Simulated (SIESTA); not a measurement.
CdO2:

```
Cd O
1.0
     2.71467   -5.95232    0.00000
     2.71467    5.95232    0.00000
    -2.44315    0.00000    2.71491
Cd O
2 4
Direct
  0.11661 0.82320 0.93899
  0.82320 0.11661 0.93899
  0.22258 0.69969 0.42349
  0.69969 0.22258 0.42349
  0.66833 0.66833 0.82474
  0.04660 0.04660 0.63029
```

The cell comes from a database or a generator and needn't be the stable form of this composition.

- Program: SIESTA 5.4.2
- Task: single point
- Functional: PBEsol
- Potentials or basis: PseudoDojo 0.4 standard (PBEsol files)
- Basis: DZP (energy shift 0.003 Ry; two zetas on semicore shells)
- Grid cutoff: 800 Ry
- Energy shift: 0.003 Ry
- k mesh: 7 × 7 × 10
- Occupations: fermi-dirac, width 0.05 eV
- Spin: no spin polarisation

On this cell: pressure -7.6 GPa; largest force 1.834 eV/Å; band gap on the k mesh none (metal or under the smearing width).

The same run follows on a disturbed copy (atoms moved at random, drawn with an rms of 0.05 Å):

```
Cd O
1.0
     2.71467   -5.95232    0.00000
     2.71467    5.95232    0.00000
    -2.44315    0.00000    2.71491
Cd O
2 4
Cartesian
  0.2387 4.2166 2.5659
  0.2164 -4.1974 2.5649
  1.4785 2.8114 1.1493
  1.4402 -2.8458 1.0955
  1.5916 0.0269 2.2010
  -1.3676 -0.0114 1.7110
```

Task: What changes?

Result: The energy (extrapolated to zero smearing) moves by +14.1 meV/atom; pressure -7.3 GPa; largest force 1.549 eV/Å; band gap on the k mesh none (metal or under the smearing width).

Forces in eV/Å, atoms in the order of the input:
```
Cd  -0.272 -0.353 -0.056
Cd   0.369  0.223 -0.022
O   -0.223  0.256 -0.438
O    0.092 -0.002  0.206
O   -0.015 -0.266  1.526
O    0.051  0.141 -1.214
```

Stress tensor (GPa, compression positive):
```
 -5.47  -0.14  -1.56
 -0.14  -5.24  -0.06
 -1.56  -0.06 -11.22
```

Caveats: the basis of atomic orbitals isn't converged, which shifts pressures, moduli and gaps; forces of over 1 eV/Å show positions far from the minimum, so gaps and moduli don't describe the material at rest (some runs).

Of two timed runs behind this (PBEsol single point; inputs of 6 atoms), the shorter took 2 min of wall time and the longer 2.1 min, on one thread of Arm Neoverse V2. Launch command of the longer: `siesta < CdO2.fdf > CdO2.out 2>&1`. The hosts were shared, so the times are rough.
